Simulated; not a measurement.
A series in volume scale on MgRh

Results calculated with an electronic-structure code, not measured. Periodic Kohn-Sham DFT of a crystal at fixed atoms, scaled to volume_scale times the given cell; pressure positive in compression, energy less spherical unpolarised free atoms, largest_vzz the field gradient of largest size among the nuclei.

The cell before it is scaled or strained (space group Pm-3m, No. 221):
```
MgRh
1.0
      3.0992     0.0000     0.0000
      0.0000     3.0992     0.0000
      0.0000     0.0000     3.0992
Mg Rh
1 1
Direct
  0.00000 0.00000 0.00000
  0.50000 0.50000 0.50000
```

Settings of every row: method frozen-core PAW; functional LDA; relativity scalar; k mesh 13x13x13; filling fermi-dirac; smearing width 0.05 eV; wave cutoff 420 eV; paw set soft_2.

Atom start moment: 0 on all atoms.

Limits: PAW files made with PBE.

```
row  volume scale  V (Å³/atom)  pressure (GPa)
  1          0.94       13.991           1.656
  2          0.96       14.289          -1.305
  3          0.98       14.586          -3.944
  4          0.99       14.735          -5.153
  5             1       14.884          -6.293
  6          1.01       15.033           -7.37
  7          1.02       15.182          -8.385
  8          1.04       15.479         -10.247
  9          1.06       15.777               ?
```

Question: what pressure should row 9 give?

Worked fit of pressure. Take u = (V_r/V)^(2/3) − 1 with V_r = 14.809 Å³ an atom, which is twice the finite (Eulerian) strain; such expansions in the strain, on which the Birch-Murnaghan equation of state is built, carry the rest volume and the bulk modulus. The shown rows have u = 0.03861, 0.02412, 0.01017, 0.00335, -0.00336, -0.00996, -0.01645, -0.02907. Least squares give pressure = −5.728 + 170.669 × u + 530.74 × u² GPa; a straight line predicts inner rows, each left out in turn, worse (root mean square 0.18 against 0.0062 GPa). The rows lie off it by 0.003, -0.002, -0.007, -0.003, 0.002, 0.005, 0.007, -0.006 (root mean square 0.0048 GPa). The pressure vanishes at u = 0.0306, or V = 14.15 Å³ an atom, and there the bulk modulus at fixed shape and fractions is B = −V dP/dV = (2/3)(1 + u) dP/du = 140 GPa. The withheld row has u = -0.04133, so the fit gives −5.728 + 170.669 × (-0.04133) + 530.74 × (-0.04133)² = -11.875 GPa.

The calculation gave -11.902 GPa. The fit lies 0.027 GPa (0.2 % of the column's range) above it; its largest miss of a shown row is 0.007 GPa. This row lies beyond the range of the fit.

Time and hardware: 9 timed runs behind this (inputs of 2 atoms) needed 1.8 to 12 s of wall time each (median 2.1 s), on one thread of Arm Neoverse V1 or Intel Xeon 6975P-C (Granite Rapids). Launch command: `dft run input.yaml --threads 1 --pin off --max-ram 3072MiB --backend cpu --events-out ev --progress --plain --runs-dir out`. The hosts were shared, so the times are rough. The program was a development build.
